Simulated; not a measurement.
Input and command of a calculation (plane waves; scalar-relativistic PAW potentials unless the input names others):

```yaml
crystal:
  lattice:
    - [0.0, 0.0, 5.0180433219]
    - [-3.1302084199, -5.4216800216, 0.0]
    - [6.2604168399, 0.0, 0.0]
  atoms:
    - { symbol: Al, position: [0.4971363544, 0.3359143532, 0.1679571766], spin: 0.1 }
    - { symbol: Al, position: [0.5207632671, 0.3333333333, 0.6666666667] }
    - { symbol: Al, position: [0.4971363544, 0.8320428234, 0.1679571766], spin: 0.1 }
    - { symbol: Al, position: [0.4971363544, 0.8320428234, 0.6640856468], spin: 0.1 }
    - { symbol: Al, position: [1.0010501654, 0.1656560596, 0.8343439404], spin: 0.1 }
    - { symbol: Al, position: [1.0010501654, 0.1656560596, 0.3313121193], spin: 0.1 }
    - { symbol: Al, position: [1.0010501654, 0.6686878807, 0.8343439404], spin: 0.1 }
    - { symbol: Al, position: [0.996105829, 0.6666666667, 0.3333333333] }
    - { symbol: "N", position: [0.8702246861, 0.3443220993, 0.1721610496] }
    - { symbol: "N", position: [0.895379324, 0.3333333333, 0.6666666667] }
    - { symbol: "N", position: [0.8702246861, 0.8278389504, 0.1721610496] }
    - { symbol: "N", position: [0.8702246861, 0.8278389504, 0.6556779007] }
    - { symbol: "N", position: [0.3978605715, 0.1729546404, 0.8270453596], spin: 0.1 }
    - { symbol: "N", position: [0.3978605715, 0.1729546404, 0.3459092808], spin: 0.1 }
    - { symbol: "N", position: [0.3978605715, 0.6540907192, 0.8270453596], spin: 0.1 }
    - { symbol: "N", position: [0.3724610517, 0.6666666667, 0.3333333333] }
    - { symbol: "N", position: [0.1648085293, 0.0, 0.0], spin: 0.1 }
  host:
    lattice:
      - [3.1302084199, 0.0, 0.0]
      - [-1.56510421, 2.7108400108, 0.0]
      - [0.0, 0.0, 5.0180433219]
    atoms:
      - { symbol: Al, position: [0.6666666667, 0.3333333333, 0.4992342259] }
      - { symbol: Al, position: [0.3333333333, 0.6666666667, 0.9992342259] }
      - { symbol: "N", position: [0.6666666667, 0.3333333333, 0.8807657741] }
      - { symbol: "N", position: [0.3333333333, 0.6666666667, 0.3807657741] }
basis:
  ecutwfc: 420
  xc_grid: 2
kpoints:
  mp_grid: { grid: [4, 4, 4], shift: [0.0, 0.0, 0.0], kspacing: 0.3 }
hamiltonian:
  xc: pbe
scf:
  occupations: { method: gaussian, width: 0.01 }
  max_iter: 80
output:
  forces: true
  eigenvalues: true
magnetization:
  spin_polarized: true
```

```bash
dft run input.yaml --threads 4 --pin off --max-ram 8192MiB --backend cpu --events-out ev --progress --plain --runs-dir out
```

Q: What is wrong with this input?

A: The program refuses it, because of a mesh typed together with a spacing (kpoints.mp_grid.kspacing: not typed → 0.3). Without that key it is accepted.

Abridged log:
```
Error: invalid value for `kpoints.mp_grid.kspacing`: mutually exclusive with `grid` — set one or the other
```